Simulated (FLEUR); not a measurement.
# EuZn2P2 (P-3m1) in FLEUR: equation of state with PBEsol

Aim: the equation of state of EuZn2P2 with PBEsol.

Everything below comes from runs of FLEUR MaX-R8.1 (later development tree). Logs are shortened: lines on timing, memory, paths and dates and some standing lists are left out, and cuts for length are marked.

## (1) The crystal as given

The structure is trigonal, space group P-3m1 (No. 164). The conventional cell has a = 4.064 Å, b = 4.064 Å, c = 6.911 Å, α = 90.00°, β = 90.00°, γ = 120.00°. Eu (site symmetry -3m) is surrounded by 6 P at 3.00 Å. Zn (site symmetry 3m) has 4 P at 2.44 to 2.51 Å as nearest neighbours. P (site symmetry 3m) has 4 Zn at 2.44 to 2.51 Å as nearest neighbours.

The cell is a database's computed one.

## (2) Equation of state, PBEsol, collinear spin, program default start

Potentials or basis: all-electron, FLAPW.

This step only gathers the single runs of the series.

Results:

```yaml
Equilibrium_volume: 18.92 Å³/atom
Bulk_modulus_at_fixed_shape_and_positions: 79 GPa
Pressure_derivative_of_the_bulk_modulus: 4.6
```

Energy against volume, from the lowest point:
```
volume (Å³/atom)  energy (meV/atom)
          18.585               1.44
          18.980               0.00
          19.376               2.54
          19.771               8.63
          20.167              17.88
          20.562              29.94
          20.957              44.49
```

Caveat: the cell was scaled at fixed shape and fractional positions, which overstates the stiffness of a crystal with free parameters, most of all of layers and chains; without U or exact exchange the f levels are misplaced, which can close gaps and shift moments and volumes.
